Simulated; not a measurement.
**Mg3ZnO4 (P4/mmm), zone-centre modes**

Theory: DFT PBE, scalar-relativistic, plane waves, PAW. Settings: plane waves to 420 eV, k-mesh 10×10×4 (Γ-centred), Gaussian smearing 0.05 eV. No spin polarisation.

Reference structure (relaxed at this level; it needn't be the usual structure):

```xyz
8
Lattice="3.0239 0.0000 0.0000 0.0000 3.0239 0.0000 0.0000 0.0000 8.5447" Properties=species:S:1:pos:R:3 pbc="T T T"
Mg    1.5119    1.5119    6.4126
Mg    0.0000    0.0000    4.2723
Mg    1.5119    1.5119    2.1321
Zn    0.0000    0.0000    0.0000
O     0.0000    0.0000    2.1603
O     1.5119    1.5119    0.0000
O     0.0000    0.0000    6.3844
O     1.5119    1.5119    4.2723
```

Harmonic modes by finite displacements of 0.02 Å, without the LO–TO term.

Question: At this geometry, is the structure stable against these modes?

Answer: Yes: no mode is imaginary beyond 10 cm⁻¹, and only the three translations lie near zero.

Question: List the wavenumbers in cm⁻¹.

Answer: 0, 0, 0, 140, 140, 197, 197, 214, 250, 250, 294, 315, 315, 342, 362, 362, 364, 371, 371, 398, 398, 493, 551, 586.

Cost: 1 run of about 2.6 core-minutes, on Intel Xeon Platinum 8488C (Sapphire Rapids) (shared hosts).